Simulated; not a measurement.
## LiAg, space group Pm-3m: a calculation of the elastic constants, step by step

With the DFT code, driven from Python.

Notebook, run cell by cell (the value of a cell's last expression is shown):

**Cell 1**
```python
from dataclasses import replace
import warnings

import dft as az
import numpy as np
```

**Cell 2**
```python
XC = 'pbesol'
ECUT = 320
FILLING = 'cold'
WIDTH_EV = 0.3
SCF_TOL = 1e-07
MAX_ITERATIONS = 100
MESH = (14, 14, 14)
```

**Cell 3**
```python
warnings.simplefilter('ignore', az.DeckWarning)
```

**Cell 4**
```python
crystal = (
    az.Lattice.cubic(3.168)
    .space_group(221)
    .atom('Li', (0.0, 0.0, 0.0))
    .atom('Ag', (0.5, 0.5, 0.5))
)
```

**Cell 5**
```python
crystal.resolved().tree()['lattice']
```
Output:
```text
((3.168, 0.0, 0.0), (1.9398405298494076e-16, 3.168, 0.0),
 (1.9398405298494076e-16, 1.9398405298494076e-16, 3.168))
```

**Cell 6**
```python
model = (
    crystal.calculation()
    .functional(XC)
    .basis(ECUT, xc_grid=3)
    .occupations(FILLING, width=WIDTH_EV)
    .scf(tolerance=SCF_TOL, max_iterations=MAX_ITERATIONS)
    .kpoints(*MESH)
)
rest = model.relax(cell=True).run(threads=1, backend='cpu').lattice
relaxed = az.Crystal(lattice=az.Lattice.of(rest.cell_ang))
for site in rest.sites:
    relaxed = relaxed.atom(site.symbol, site.position_frac)
model = replace(model, crystal=relaxed)
print('relaxed volume {:.3f} A^3'.format(abs(np.linalg.det(rest.cell_ang))))
outcome = model.elastic('relaxed_ion').run(threads=1, backend='cpu')
elastic = outcome.elastic
```
Output:
```text
relaxed volume 30.055 A^3
```

**Cell 7**
```python
C = np.asarray(elastic.c_gpa)
for i in range(6):
    for j in range(i, 6):
        if abs(C[i, j]) > 0.05:
            print(f'C{i + 1}{j + 1} = {C[i, j]:.1f} GPa')
print('smallest eigenvalue of C:', round(elastic.stability.min_eigenvalue_gpa, 1), 'GPa; stable:', elastic.stability.stable)
if elastic.stability.min_eigenvalue_gpa > 0:
    m = elastic.moduli
    print(f'K = {m.k_hill_gpa:.1f}, G = {m.g_hill_gpa:.1f}, E = {m.youngs_gpa:.1f} GPa, Poisson ratio {m.poisson:.3f}, K/G = {m.k_hill_gpa / m.g_hill_gpa:.2f}')
```
Output:
```text
C11 = 39.3 GPa
C12 = 52.8 GPa
C13 = 52.8 GPa
C22 = 39.3 GPa
C23 = 52.8 GPa
C33 = 39.3 GPa
C44 = 33.1 GPa
C55 = 33.1 GPa
C66 = 33.1 GPa
smallest eigenvalue of C: -13.5 GPa; stable: False
```

Reading the output:
- These settings explore the input space; cutoff and mesh may be short of convergence.
- The cutoff lies under the one recommended for these potentials.
- Under the recommended cutoff a pressure can be off by several GPa, even in sign.
- The program warned that this SCF threshold is loose for forces or stresses.
- The starting cell is as deposited in a crystallographic database; the results hold for this polymorph, which needn't be the stable one.
- Shear constants of a metal converge slowly with the k-point mesh and can be wrong in sign on a coarse one; the constants belong to the cell that was strained.
- The script silences the warnings on its input, which a real study should read.
- Finished in 46 s on 1 thread of Arm Neoverse V2, on a shared host, peak memory 0.5 GiB.
